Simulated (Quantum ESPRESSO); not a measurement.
# EuS (Fm-3m) in Quantum ESPRESSO: equation of state

How stiff is EuS in PBE, and what volume does it want? The cell is scaled to several volumes.

All numbers are computed with Quantum ESPRESSO 7.5; they aren't measurements. Logs are shortened: lines on timing, memory, paths and dates and some standing lists are left out, and cuts for length are marked.

### 1 The crystal as given

The structure is cubic, space group Fm-3m (No. 225). The conventional cell has a = 5.957 Å, b = 5.957 Å, c = 5.957 Å, α = 90.00°, β = 90.00°, γ = 90.00°. Eu (site symmetry m-3m) is surrounded by 6 S at 2.98 Å. S (site symmetry m-3m) has 6 Eu at 2.98 Å as nearest neighbours.

### 2 Single point, PBE, collinear spin, ferromagnetic start, 24.84 Å³/atom

Contents of pw.in:

```
&CONTROL
  calculation = 'scf'
  prefix = 'pwscf'
  outdir = './tmp'
  pseudo_dir = './pseudo'
  tprnfor = .true.
  tstress = .true.
  disk_io = 'nowf'
/
&SYSTEM
  ibrav = 0
  nat = 2
  ntyp = 2
  ecutwfc = 55
  ecutrho = 440
  nbnd = 21
  occupations = 'smearing'
  smearing = 'fd'
  degauss = 0.00367493
  nspin = 2
  starting_magnetization(1) = 0.4118
  starting_magnetization(2) = 0
/
&ELECTRONS
  conv_thr = 4d-10
  electron_maxstep = 120
  mixing_beta = 0.3
/
ATOMIC_SPECIES
Eu   151.9640 Eu.paw.z_17.atompaw.wentzcovitch.v1.2.upf
S     32.0600 s_pbe_v1.4.uspp.F.UPF
CELL_PARAMETERS angstrom
   0.0000000000    2.9176972248    2.9176972248
   2.9176972248    0.0000000000    2.9176972248
   2.9176972248    2.9176972248    0.0000000000
ATOMIC_POSITIONS crystal
Eu     0.0000000000    0.0000000000    0.0000000000
S      0.5000000000    0.5000000000    0.5000000000
K_POINTS automatic
8 8 8 0 0 0
```

Potentials or basis: SSSP 1.3 efficiency PBE.

Started as:

```
OMP_NUM_THREADS=1 pw.x -in pw.in > pw.out
```

pw.out:

```text
This program is part of the open-source Quantum ESPRESSO suite
     for quantum simulation of materials; please cite
         "P. Giannozzi et al., J. Phys.:Condens. Matter 21 395502 (2009);
         "P. Giannozzi et al., J. Phys.:Condens. Matter 29 465901 (2017);
         "P. Giannozzi et al., J. Chem. Phys. 152 154105 (2020);
     in publications or presentations arising from this work. More details at

     file Eu.paw.z_17.atompaw.wentzcovitch.v1.2.upf: wavefunction(s)  6S 0P 5D 0D 4F 0F renormalized
     Message from routine setup:
     using ibrav=0 with symmetry is DISCOURAGED, use correct ibrav instead

     G-vector sticks info
     --------------------
     sticks:   dense  smooth     PW     G-vecs:    dense   smooth      PW
     Sum        1843     925    283                52201    18499    3119

     Using Slab Decomposition

     bravais-lattice index     =            0
     lattice parameter (alat)  =       7.7975  a.u.
     unit-cell volume          =     335.2334 (a.u.)^3
     number of atoms/cell      =            2
     number of atomic types    =            2
     number of electrons       =        23.00
     number of Kohn-Sham states=           21
     kinetic-energy cutoff     =      55.0000  Ry
     charge density cutoff     =     440.0000  Ry
     scf convergence threshold =      4.0E-10
     mixing beta               =       0.3000
     number of iterations used =            8  plain     mixing
     Exchange-correlation=  SLA  PW   PBX  PBC
                           (   1   4   3   4   0   0   0)

     celldm(1)=   7.797477  celldm(2)=   0.000000  celldm(3)=   0.000000
     celldm(4)=   0.000000  celldm(5)=   0.000000  celldm(6)=   0.000000

     crystal axes: (cart. coord. in units of alat)
               a(1) = (   0.000000   0.707107   0.707107 )
               a(2) = (   0.707107   0.000000   0.707107 )
               a(3) = (   0.707107   0.707107   0.000000 )

     reciprocal axes: (cart. coord. in units 2 pi/alat)
               b(1) = ( -0.707107  0.707107  0.707107 )
               b(2) = (  0.707107 -0.707107  0.707107 )
               b(3) = (  0.707107  0.707107 -0.707107 )

     PseudoPot. # 1 for Eu read from file:
     Eu.paw.z_17.atompaw.wentzcovitch.v1.2.upf
     Pseudo is Projector augmented-wave + core cor, Zval = 17.0
     Generated using ATOMPAW code
     Shape of augmentation charge: BESSEL
     Using radial grid of 1109 points,  8 beta functions with:
                l(1) =   0
                l(2) =   0
                l(3) =   1
                l(4) =   1
                l(5) =   2
                l(6) =   2
                l(7) =   3
                l(8) =   3
     Q(r) pseudized with 0 coefficients

     PseudoPot. # 2 for S  read from file:
     s_pbe_v1.4.uspp.F.UPF
     Pseudo is Ultrasoft + core correction, Zval =  6.0
     Generated by new atomic code, or converted to UPF format
     Using radial grid of  907 points,  6 beta functions with:
[... 30 lines left out ...]
        k(    3) = (   0.1767767   0.1767767  -0.1767767), wk =   0.0156250
        k(    4) = (   0.2651650   0.2651650  -0.2651650), wk =   0.0156250
        k(    5) = (  -0.3535534  -0.3535534   0.3535534), wk =   0.0078125
        k(    6) = (   0.1767767   0.0000000   0.0000000), wk =   0.0117188
[... 21 lines left out ...]
        k(   28) = (  -0.7071068   0.1767767  -0.0000000), wk =   0.0234375
        k(   29) = (  -0.7071068   0.3535534   0.0000000), wk =   0.0117188

     Dense  grid:    52201 G-vectors     FFT dimensions: (  54,  54,  54)

     Smooth grid:    18499 G-vectors     FFT dimensions: (  40,  40,  40)

     Generating pointlists ...
     new r_m :   0.2917 (alat units)  2.2744 (a.u.) for type    1
     new r_m :   0.2917 (alat units)  2.2744 (a.u.) for type    2

     Initial potential from superposition of free atoms

     starting charge      22.9952, renormalised to      23.0000
     Starting wfcs are   36 randomized atomic wfcs

     Self-consistent Calculation

     iteration #  1     ecut=    55.00 Ry     beta= 0.30
     Davidson diagonalization with overlap
     ethr =  1.00E-02,  avg # of iterations =  3.2

     total energy              =    -666.76306273 Ry
     estimated scf accuracy    <       0.54709407 Ry
[... 168 lines left out ...]
     iteration # 18     ecut=    55.00 Ry     beta= 0.30
     Davidson diagonalization with overlap
     ethr =  1.82E-12,  avg # of iterations =  2.4

     Magnetic moment per site  (integrated on atomic sphere of radius R)
     atom   1 (R=0.292)  charge= 14.5287  magn=  6.6798
     atom   2 (R=0.292)  charge=  5.4212  magn= -0.0588

     End of self-consistent calculation

 ------ SPIN UP ------------

          k = 0.0000 0.0000 0.0000 (  2277 PWs)   bands (ev):

   -30.3891  -9.0698  -9.0698  -9.0698  -2.4464   8.3973   8.3973   8.3973
    10.7847  10.9718  10.9718  10.9718  11.3546  11.3546  11.3546  12.1688
    12.1688  12.1688  12.3263  13.0849  13.0849
[... 153 lines left out ...]
   -30.3676  -9.3392  -9.2521  -9.1491  -1.7107   6.4958   7.3413   7.3787
    10.7971  10.7979  10.8681  10.8956  10.9294  10.9599  10.9801  13.2835
    13.4659  14.9125  15.4551  16.4377  18.3802

          k =-0.7071 0.1768-0.0000 (  2302 PWs)   bands (ev):

   -30.3660  -9.3349  -9.2109  -9.2015  -1.9097   7.1642   7.4594   7.7224
    10.5733  10.8480  10.8788  10.8996  10.9114  10.9539  11.0611  11.5766
    14.6353  15.0670  15.7127  16.0566  16.1525

          k =-0.7071 0.3536 0.0000 (  2328 PWs)   bands (ev):

   -30.3660  -9.2733  -9.2733  -9.2180  -1.7930   6.9599   7.3401   7.3401
    10.7919  10.7919  10.8879  10.8879  10.9316  10.9535  10.9878  13.1444
    13.1444  14.9346  15.3783  16.0674  18.8957

 ------ SPIN DOWN ----------

          k = 0.0000 0.0000 0.0000 (  2277 PWs)   bands (ev):

   -27.3654  -6.7913  -6.7913  -6.7913  -2.4274   8.5834   8.5834   8.5834
    12.9734  12.9734  12.9734  12.9874  13.8857  13.8857  15.0893  15.7127
    15.7127  15.7127  15.8969  15.8969  15.8969
[... 153 lines left out ...]
   -27.3360  -7.1910  -7.0325  -6.8964  -1.6488   6.7369   7.5074   7.6497
    13.5365  13.7943  15.1947  15.2852  15.4932  15.6199  15.6546  15.8639
    15.9491  16.1409  16.7692  17.4155  19.3058

          k =-0.7071 0.1768-0.0000 (  2302 PWs)   bands (ev):

   -27.3339  -7.1419  -6.9820  -6.9777  -1.9173   7.4690   7.6366   7.9615
    11.6761  15.0240  15.3245  15.4381  15.4621  15.5105  15.6551  15.8429
    15.8482  16.4648  16.7015  17.0110  17.3651

          k =-0.7071 0.3536 0.0000 (  2328 PWs)   bands (ev):

   -27.3338  -7.0605  -7.0605  -7.0198  -1.7647   7.1212   7.6205   7.6205
    13.4082  13.4082  15.3962  15.4355  15.4733  15.4733  15.6527  15.9333
    15.9333  16.0181  16.4781  17.3826  19.8032

     the Fermi energy is    11.2485 ev

!    total energy              =    -666.95879200 Ry
     estimated scf accuracy    <          2.6E-11 Ry
     smearing contrib. (-TS)   =      -0.00092903 Ry
     internal energy E=F+TS    =    -666.95786298 Ry

     The total energy is F=E-TS. E is the sum of the following terms:
     one-electron contribution =     -82.77422961 Ry
     hartree contribution      =      57.86722629 Ry
     xc contribution           =     -29.85627233 Ry
     ewald contribution        =    -155.28607146 Ry
     one-center paw contrib.   =    -456.90851586 Ry

     total magnetization       =     6.95 Bohr mag/cell
     absolute magnetization    =     7.09 Bohr mag/cell

     convergence has been achieved in  18 iterations

     Forces acting on atoms (cartesian axes, Ry/au):

     atom    1 type  1   force =    -0.00000000    0.00000000   -0.00000000
     atom    2 type  2   force =     0.00000000   -0.00000000    0.00000000

     Total force =     0.000000     Total SCF correction =     0.000000

     Computing stress (Cartesian axis) and pressure

          total   stress  (Ry/bohr**3)                   (kbar)     P=       -1.28
  -0.00000867  -0.00000000  -0.00000000           -1.28       -0.00       -0.00
  -0.00000000  -0.00000867   0.00000000           -0.00       -1.28        0.00
   0.00000000  -0.00000000  -0.00000867            0.00       -0.00       -1.28

=------------------------------------------------------------------------------=
   JOB DONE.
=------------------------------------------------------------------------------=
```

Run time: 2.2 min. Hardware: 1 thread of Arm Neoverse V2, shared host; peak memory 0.58 GiB.

Results:

```
Free energy                                           : -9074.4366 eV
Pressure                                              : -0.1 GPa
Band gap on the k mesh                                : none (metal or under the smearing width)
Net moment                                            : 6.95 μB per cell
Absolute moment                                       : 7.09 μB per cell
Site moments                                          : Eu +6.68; S -0.06 μB
Valence electrons inside the program's atomic spheres : Eu 14.53; S 5.42
```

Caveat: spin-orbit coupling is left out, which moves the levels of the heavy elements; a cell with one magnetic atom can't hold antiferromagnetic order, which such compounds often take; without U or exact exchange the f levels are misplaced, which can close gaps and shift moments and volumes.

### 3 Single point, PBE, collinear spin, ferromagnetic start, 25.37 Å³/atom

Edit pw.in of step 2 so:

```diff
@@ -32,5 +32,5 @@
 CELL_PARAMETERS angstrom
-   0.0000000000    2.9176972248    2.9176972248
-   2.9176972248    0.0000000000    2.9176972248
-   2.9176972248    2.9176972248    0.0000000000
+   0.0000000000    2.9382450654    2.9382450654
+   2.9382450654    0.0000000000    2.9382450654
+   2.9382450654    2.9382450654    0.0000000000
 ATOMIC_POSITIONS crystal
```

Potentials or basis: SSSP 1.3 efficiency PBE.

Started as:

```
OMP_NUM_THREADS=1 pw.x -in pw.in > pw.out
```

It took 2.5 min on 1 thread of Arm Neoverse V2, shared host; peak memory 0.6 GiB.

Results (log left out):

```yaml
Free_energy: -9074.4321 eV
Pressure: -1.3 GPa
Band_gap_on_the_k_mesh: none (metal or under the smearing width)
Net_moment: 6.96 μB per cell
Absolute_moment: 7.10 μB per cell
Site_moments: Eu +6.69; S -0.06 μB
Valence_electrons_inside_the_program's_atomic_spheres: Eu 14.56; S 5.45
```

Caveat: spin-orbit coupling is left out, which moves the levels of the heavy elements; a cell with one magnetic atom can't hold antiferromagnetic order, which such compounds often take; without U or exact exchange the f levels are misplaced, which can close gaps and shift moments and volumes.

### 4 Single point, PBE, collinear spin, ferromagnetic start, 25.90 Å³/atom

Edit pw.in of step 3 so:

```diff
@@ -32,5 +32,5 @@
 CELL_PARAMETERS angstrom
-   0.0000000000    2.9382450654    2.9382450654
-   2.9382450654    0.0000000000    2.9382450654
-   2.9382450654    2.9382450654    0.0000000000
+   0.0000000000    2.9585094648    2.9585094648
+   2.9585094648    0.0000000000    2.9585094648
+   2.9585094648    2.9585094648    0.0000000000
 ATOMIC_POSITIONS crystal
```

Started as:

```
OMP_NUM_THREADS=1 pw.x -in pw.in > pw.out
```

It took 2.3 min on 1 thread of Arm Neoverse V2, shared host; peak memory 0.6 GiB.

It converged, with:

- Free energy: -9074.4207 eV
- Pressure: -2.2 GPa
- Band gap on the k mesh: none (metal or under the smearing width)
- Net moment: 6.97 μB per cell
- Absolute moment: 7.10 μB per cell
- Site moments: Eu +6.71; S -0.06 μB
- Valence electrons inside the program's atomic spheres: Eu 14.58; S 5.48

Caveat: spin-orbit coupling is left out, which moves the levels of the heavy elements; a cell with one magnetic atom can't hold antiferromagnetic order, which such compounds often take; without U or exact exchange the f levels are misplaced, which can close gaps and shift moments and volumes.

### 5 Single point, PBE, collinear spin, ferromagnetic start, 26.42 Å³/atom

Edit pw.in of step 4 so:

```diff
@@ -32,5 +32,5 @@
 CELL_PARAMETERS angstrom
-   0.0000000000    2.9585094648    2.9585094648
-   2.9585094648    0.0000000000    2.9585094648
-   2.9585094648    2.9585094648    0.0000000000
+   0.0000000000    2.9785000000    2.9785000000
+   2.9785000000    0.0000000000    2.9785000000
+   2.9785000000    2.9785000000    0.0000000000
 ATOMIC_POSITIONS crystal
```

Started as:

```
OMP_NUM_THREADS=1 pw.x -in pw.in > pw.out
```

Run time: 2.2 min. Hardware: 1 thread of Arm Neoverse V2, shared host; peak memory 0.62 GiB.

It converged, with:

```
Free energy                                           : -9074.4034 eV
Pressure                                              : -3.1 GPa
Band gap on the k mesh                                : none (metal or under the smearing width)
Net moment                                            : 6.97 μB per cell
Absolute moment                                       : 7.11 μB per cell
Site moments                                          : Eu +6.72; S -0.06 μB
Valence electrons inside the program's atomic spheres : Eu 14.61; S 5.50
```

Caveat: spin-orbit coupling is left out, which moves the levels of the heavy elements; a cell with one magnetic atom can't hold antiferromagnetic order, which such compounds often take; without U or exact exchange the f levels are misplaced, which can close gaps and shift moments and volumes.

### 6 Single point, PBE, collinear spin, ferromagnetic start, 26.95 Å³/atom

Edit pw.in of step 5 so:

```diff
@@ -32,5 +32,5 @@
 CELL_PARAMETERS angstrom
-   0.0000000000    2.9785000000    2.9785000000
-   2.9785000000    0.0000000000    2.9785000000
-   2.9785000000    2.9785000000    0.0000000000
+   0.0000000000    2.9982257404    2.9982257404
+   2.9982257404    0.0000000000    2.9982257404
+   2.9982257404    2.9982257404    0.0000000000
 ATOMIC_POSITIONS crystal
```

Potentials or basis: SSSP 1.3 efficiency PBE.

Started as:

```
OMP_NUM_THREADS=1 pw.x -in pw.in > pw.out
```

Run time: 2 min. Hardware: 1 thread of Arm Neoverse V2, shared host; peak memory 0.63 GiB.

Results (log left out):

```
Free energy                                           : -9074.3806 eV
Pressure                                              : -3.8 GPa
Band gap on the k mesh                                : none (metal or under the smearing width)
Net moment                                            : 6.98 μB per cell
Absolute moment                                       : 7.11 μB per cell
Site moments                                          : Eu +6.74; S -0.06 μB
Valence electrons inside the program's atomic spheres : Eu 14.63; S 5.53
```

Caveat: spin-orbit coupling is left out, which moves the levels of the heavy elements; a cell with one magnetic atom can't hold antiferromagnetic order, which such compounds often take; without U or exact exchange the f levels are misplaced, which can close gaps and shift moments and volumes.

### 7 Single point, PBE, collinear spin, ferromagnetic start, 27.48 Å³/atom

Edit pw.in of step 6 so:

```diff
@@ -32,5 +32,5 @@
 CELL_PARAMETERS angstrom
-   0.0000000000    2.9982257404    2.9982257404
-   2.9982257404    0.0000000000    2.9982257404
-   2.9982257404    2.9982257404    0.0000000000
+   0.0000000000    3.0176952843    3.0176952843
+   3.0176952843    0.0000000000    3.0176952843
+   3.0176952843    3.0176952843    0.0000000000
 ATOMIC_POSITIONS crystal
```

Started as:

```
OMP_NUM_THREADS=1 pw.x -in pw.in > pw.out
```

Wall time 2 min (1 thread of Arm Neoverse V2, shared host); peak memory 0.64 GiB.

It converged, with:

- Free energy: -9074.3531 eV
- Pressure: -4.5 GPa
- Band gap on the k mesh: none (metal or under the smearing width)
- Net moment: 6.98 μB per cell
- Absolute moment: 7.12 μB per cell
- Site moments: Eu +6.75; S -0.06 μB
- Valence electrons inside the program's atomic spheres: Eu 14.65; S 5.56

Caveat: spin-orbit coupling is left out, which moves the levels of the heavy elements; a cell with one magnetic atom can't hold antiferromagnetic order, which such compounds often take; without U or exact exchange the f levels are misplaced, which can close gaps and shift moments and volumes.

### 8 Single point, PBE, collinear spin, ferromagnetic start, 28.01 Å³/atom

Edit pw.in of step 7 so:

```diff
@@ -32,5 +32,5 @@
 CELL_PARAMETERS angstrom
-   0.0000000000    3.0176952843    3.0176952843
-   3.0176952843    0.0000000000    3.0176952843
-   3.0176952843    3.0176952843    0.0000000000
+   0.0000000000    3.0369167916    3.0369167916
+   3.0369167916    0.0000000000    3.0369167916
+   3.0369167916    3.0369167916    0.0000000000
 ATOMIC_POSITIONS crystal
```

Started as:

```
OMP_NUM_THREADS=1 pw.x -in pw.in > pw.out
```

Run time: 2.4 min. Hardware: 1 thread of Arm Neoverse V2, shared host; peak memory 0.67 GiB.

Results (log left out):

```
Free energy                                           : -9074.3214 eV
Pressure                                              : -5.1 GPa
Band gap on the k mesh                                : none (metal or under the smearing width)
Net moment                                            : 6.99 μB per cell
Absolute moment                                       : 7.12 μB per cell
Site moments                                          : Eu +6.76; S -0.06 μB
Valence electrons inside the program's atomic spheres : Eu 14.68; S 5.58
```

Caveat: spin-orbit coupling is left out, which moves the levels of the heavy elements; a cell with one magnetic atom can't hold antiferromagnetic order, which such compounds often take; without U or exact exchange the f levels are misplaced, which can close gaps and shift moments and volumes.

### 9 Equation of state, PBE, collinear spin, ferromagnetic start

Potentials or basis: SSSP 1.3 efficiency PBE.

No new run: the results of the series are fitted here.

What came out:

```
Equilibrium volume : 24.78 Å³/atom (rough: see the caveat)
Bulk modulus       : 55 GPa (rough)
```

Energy against volume, from the lowest point:
```
volume (Å³/atom)  energy (meV/atom)
          24.838               0.00
          25.367               2.28
          25.895               7.95
          26.424              16.64
          26.952              28.01
          27.481              41.77
          28.009              57.65
```

Caveat: the minimum lies near or beyond the end of the volumes run; spin-orbit coupling is left out, which moves the levels of the heavy elements; without U or exact exchange the f levels are misplaced, which can close gaps and shift moments and volumes. The state reached can hang on the start; a lower one may exist.
